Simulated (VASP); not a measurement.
Crystal: Cu3N.

```xyz
4
Lattice="3.8070 0.0000 0.0000 0.0000 3.8070 0.0000 0.0000 0.0000 3.8070" Properties=species:S:1:pos:R:3 pbc="T T T"
Cu    0.0000    0.0000    1.9035
Cu    0.0000    1.9035    0.0000
Cu    1.9035    0.0000    0.0000
N     0.0000    0.0000    0.0000
```

Base run:

```yaml
Program: VASP 6.6.1
Functional: PBE
Potentials_or_basis: VASP PAW PBE potentials, release 64 (Cu_GW, N_GW)
Cutoff: 450 eV
k_mesh: 4 × 4 × 4
Occupations: gaussian, width 0.02 eV
Spin: no spin polarisation
```

Its results: band gap on the k mesh 0.15 eV, indirect (least direct gap 0.68 eV).

Question: The run is repeated on the same cell with these changes: k mesh from 4 × 4 × 4 to 3 × 3 × 3; further incar settings from ALGO = Normal; EDIFF = 1e-06 to ALGO = Fast; EDIFF = 1e-06. What comes out?

Answer: Band gap on the k mesh 1.61 eV, indirect (least direct gap 2.79 eV).

Caveats: some runs use coarse meshes; an odd mesh through Γ misses points on the zone boundary, where band edges often lie (some runs).

Cost: of two timed runs behind this (PBE single point; inputs of 4 atoms), the shorter needed 14 s of wall time and the longer 16 s, on one MPI rank of Intel Xeon 6975P-C (Granite Rapids) or Intel Xeon Platinum 8488C (Sapphire Rapids). The hosts were shared with other jobs, which can slow a run.
